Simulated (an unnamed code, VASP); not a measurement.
# One calculation of CdH2O2, two programs

```
Cd H O
1.0
     3.51553    0.00000    0.00000
    -1.75776    3.04453    0.00000
     0.00000    0.00000    4.64298
Cd H O
1 2 2
Direct
  0.03597 0.07194 0.02596
  0.66667 0.33333 0.55096
  0.33333 0.66667 0.44904
  0.66667 0.33333 0.75937
  0.33333 0.66667 0.24063
```

Change from the starting cell: all Cd atoms moved -0.250 Å, as atom 1 towards its neighbour atom 4 (O) at 2.317 Å.

Alike in both runs: task single point; functional PBE; dispersion D3(BJ); k mesh 9 × 9 × 6; occupations gaussian, width 0.05 eV; no spin polarisation.

```csv
,VASP,unnamed code
version,VASP 6.6.1,unnamed code
potentials or method,"VASP PAW PBE potentials, release 64 (Cd, H, O)","scalar-relativistic, plane waves, PAW"
plane-wave cutoff (eV),520,420
valence electrons in the cell,26,34
```

|  | VASP | unnamed code | unnamed code less VASP |
| --- | --- | --- | --- |
| gap on the k mesh at the Fermi level (eV) | 1.73 | 1.74 | +0.013 |
| least direct gap on the mesh (eV) | 2.03 | 2.05 | +0.012 |
| pressure (GPa) | 4.8 | 3.8 | -0.91 |
| largest component of the traceless stress (GPa) | 3.90 | 3.63 | -0.271 |
| rms of the force components (eV/Å) | 0.736 | 0.684 | -0.0523 |

Atom by atom the forces differ by 0.066 eV/Å (rms over components). The two sets of potentials don't hold the same shells in valence.

Caveats: an odd mesh through Γ misses points on the zone boundary, where band edges often lie; forces of over 1 eV/Å show positions far from the minimum, so gaps and moduli don't describe the material at rest.
